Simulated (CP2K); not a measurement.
GaSe under changes of volume

One of the cells (26.845 Å³/atom); the others are scaled copies at fixed shape and fractional positions:

```xyz
4
Lattice="8.9733 0.0000 0.0000 8.1796 3.6898 0.0000 8.1796 1.7595 3.2432" Properties=species:S:1:pos:R:3 pbc="T T T"
Se   14.5908    3.1387    1.8680
Se   19.1937    4.1288    2.4573
Ga   24.1555    5.1961    3.0925
Ga    1.1859    0.2551    0.1518
```

Measurements of this composition are mostly on another form, of space group No. 187.

| Property | Result |
| --- | --- |
| Program | CP2K 2026.2 |
| Functional | PBEsol |
| Potentials or basis | POTENTIAL_UZH Se GTH-PBE-q6, Ga GTH-PBE-q13; TZVP-MOLOPT-PBE-GTH basis |
| Density cutoff | 6123 eV |
| k mesh | 8 × 8 × 8 |
| Occupations | fermi-dirac, width 0.05 eV |
| Spin | no spin polarisation |

| volume (Å³/atom) | energy over the lowest point (meV/atom) | pressure (GPa) | gap on the mesh (eV) |
| --- | --- | --- | --- |
| 25.235 | 28.52 | 4.7 | 1.43 |
| 25.772 | 15.20 | 3.3 | 1.33 |
| 26.308 | 6.33 | 2.0 | 1.24 |
| 26.845 | 1.40 | 0.9 | 1.16 |
| 27.382 | 0.00 | -0.1 | 1.08 |
| 27.919 | 1.72 | -0.9 | 1.01 |
| 28.456 | ? | ? | ? |

Q: What does the run at 28.456 Å³/atom give?

A: Energy over the lowest point 6.20 meV/atom; pressure -1.7 GPa; gap on the mesh 0.94 eV.

Worked out: A Birch-Murnaghan fit of order 3 (a polynomial in V^(-2/3)) to the other rows has its minimum at 27.34 Å³/atom with B0 = V·E''(V) = 48 GPa and B' = 4.9 at fixed shape and positions, which overstates the stiffness. It gives 6.24 meV/atom at 28.456 Å³/atom, against the run's 6.20, and -dE/dV = -1.7 GPa, against -1.7. A straight line through the other rows of the gap, of slope -4.14 eV per unit of ln V (its deformation potential), extrapolates to 0.92 eV, against the run's 0.94.

Energies are extrapolated to zero smearing.

Caveats: the potentials were made for another functional, which shifts forces and pressure; the basis of atomic orbitals isn't converged, which shifts pressures, moduli and gaps.

A mesh can miss the band edges. Spin-orbit coupling on Ga, Se is left out.

Run times: 7 timed runs behind this (PBEsol single point; inputs of 4 atoms) took 78 s to 2.2 min of wall time each (median 96 s), on 4 MPI ranks of Intel Xeon Platinum 8375C (Ice Lake). Launch command: `OMP_NUM_THREADS=1 mpirun -n 4 cp2k.psmp -i gase_eos.inp -o gase_eos.out`. The hosts were shared, so the times are rough.
